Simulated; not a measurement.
## BAs with nitrogen replacing As: Gradients around a point defect

Defect: nitrogen replacing As, neutral cell, 54 atoms; a supercell of BAs (zinc blende type, F-43m) built from a structure deposited in the COD, with the ions relaxed around the defect (PBE).

```cif
data_B27As26N
_symmetry_space_group_name_H-M 'F-43m'
_symmetry_Int_Tables_number 216
_cell_length_a 14.3310
_cell_length_b 14.3310
_cell_length_c 14.3310
_cell_angle_alpha 90.000
_cell_angle_beta 90.000
_cell_angle_gamma 90.000
loop_
_atom_site_label
_atom_site_type_symbol
_atom_site_symmetry_multiplicity
_atom_site_Wyckoff_symbol
_atom_site_fract_x
_atom_site_fract_y
_atom_site_fract_z
B1 B 16 e 0.4299 0.0701 0.4299
B3 B 24 g 0.7500 0.0839 0.7500
B5 B 48 h 0.7501 0.9163 0.5837
B14 B 4 d 0.7500 0.7500 0.7500
B18 B 16 e 0.0833 0.5833 0.9167
N N 4 a 0.5000 0.0000 0.5000
As29 As 48 h 0.6638 0.9988 0.6638
As32 As 16 e 0.8332 0.8332 0.6668
As36 As 16 e 0.1667 0.6667 0.8333
As42 As 24 f 0.0000 0.6669 0.0000
```

One atom of each set is listed; the run and its k-mesh use a cell of 54 atoms with edges of 10.13, 10.13, 10.13 Å.

Method: Kohn–Sham DFT, PBE, plane waves and PAW, scalar-relativistic, 420 eV cutoff, Γ-centred 2×2×2 k-points, Fermi–Dirac smearing 0.01 eV.

Conventions: |V_zz| ≥ |V_yy| ≥ |V_xx|, η = (V_xx − V_yy)/V_zz, C_Q = eQV_zz/h.

Moments used: Q(14N) = 20.44 mb; Q(11B) = 40.59 mb; Q(75As) = 311.0 mb.

Task: List the sites by distance from the defect with their parameters.

Result: The run is not spin-polarised.

| site | atoms alike | distance (Å) | to the next image (Å) | V_zz (10²¹ V/m²) | η | C_Q (MHz) |
| --- | --- | --- | --- | --- | --- | --- |
| N | 1 | 0.00 | 10.13 | 0.00 | – | 0 |
| B1 | 4 | 1.74 | 8.77 | 0.45 | 0.00 | 0.444 |
| As29 | 12 | 3.32 | 6.81 | 3.68 | 0.63 | 27.7 |
| B5 | 12 | 3.97 | 7.06 | 0.058 | 0.05 | 0.057 |
| As42 | 6 | 4.77 | 7.55 | -0.066 | 0.58 | -0.493 |
| B3 | 6 | 5.21 | 5.21 | 0.35 | 0.73 | 0.342 |
| As32 | 4 | 5.85 | 5.85 | 0.044 | 0.00 | 0.333 |
| B18 | 4 | 6.21 | 6.21 | 0.018 | 0.00 | 0.018 |

The nearest sites are listed, then the nearest (where missing) and the farthest of each element: 8 of 10 sites, with |V_zz| up to 0.17 on the others.

In the pure host every site is cubic and has no gradient, so all of these come from the defect and its images; values under about 0.05 can also be noise of the relaxation.

The impurity has 4 B at 1.74 Å.

The defect repeats with the cell of 54 atoms, so it feels its images. B3, As32 and B18 lie about as near to a second image as to the first, so V_zz and η there (zeros too) aren't those beside a lone defect. The relaxation keeps the site symmetry -43m of the start, so the impurity can't leave its site; a start off the site could end lower. With a gap of 0.9 eV on this mesh, small gradients can still move by 0.1 × 10²¹ V/m² or more as the k-mesh gets denser.

The relaxation (5 steps) took 5.2 min of wall time (5.2 min of CPU time) and 1.8 GiB at its peak, on 1 thread of Arm Neoverse V1 (aarch64; 8 cores open to the job, memory cap 3.0 GiB, no GPU), a shared host with a load of 0.5 a core.
